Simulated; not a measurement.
**Does ZrPbO3 in Pm-3m form from PbO and ZrO2?**

Plane-wave DFT with scalar-relativistic PAW potentials, cutoff 500 eV, Γ-centred meshes chosen by cell and gap, Gaussian smearing with energies taken to zero width. Every cell was relaxed (cell and atoms) in a run of its own, within the symmetry of its start. Functional: r2SCAN.

The ternary relaxed to Pm-3m, 5 atoms in the computed cell, a = 4.160 Å; sites (symmetry × multiplicity) Zr m-3m × 1, Pb m-3m × 1, O 4/mm.m × 3.

Total energies hold large constants for each element; a whole number of eV per atom of each element is taken off below, which cancels in a balanced reaction.

| compound | lowest structure computed | structures tried | V (Å³/atom) | gap on mesh (eV) | E (eV per formula unit, common shift removed) |
| --- | --- | --- | --- | --- | --- |
| ZrPbO3 | Pm-3m | 1 | 14.39 | 2.85 | -13.1032 |
| PbO | P4/nmm | 3 | 21.15 | 1.83 | -2.3337 |
| ZrO2 | P2_1/c | 12 | 11.81 | 4.16 | -11.2279 |

Q: Balance the reaction and work out its energy at 0 K.

A: The balance is PbO + ZrO2 → ZrPbO3. ΔE = 0.458 eV per formula unit, 92 meV/atom, and the volume changes by -7.4 %. This form of the ternary lies above these binaries, so at 0 K it is at best metastable, by at least this much. The ternary is denser, so pressure favours it: ΔE/ΔV with rigid cells gives about 13 GPa, a scale only, since the binaries may first turn into denser forms of their own. Against the elements it is bound by 2.66 eV/atom, 29 times the size of this reaction energy: the binaries together are bound more strongly still, and stability is decided by the small difference. A lower form of a binary that wasn't tried would raise the value, and a lower form of the ternary would lower it.

Spin-orbit coupling is left out, which matters for the bands of heavy elements. For Tl, Pb and Bi spin-orbit coupling shifts energies too.

Run times: 5 timed runs behind this took 7.8 s to 5.3 min of wall time each (median 28 s), on 1 to 4 threads of Arm Neoverse V2 (where recorded). Launch command of the longest: `dft run input.yaml --threads 2 --pin off --max-ram 5120MiB --backend cpu --events-out ev --progress --plain --runs-dir out`. Some hosts were shared, and the program was a development build.
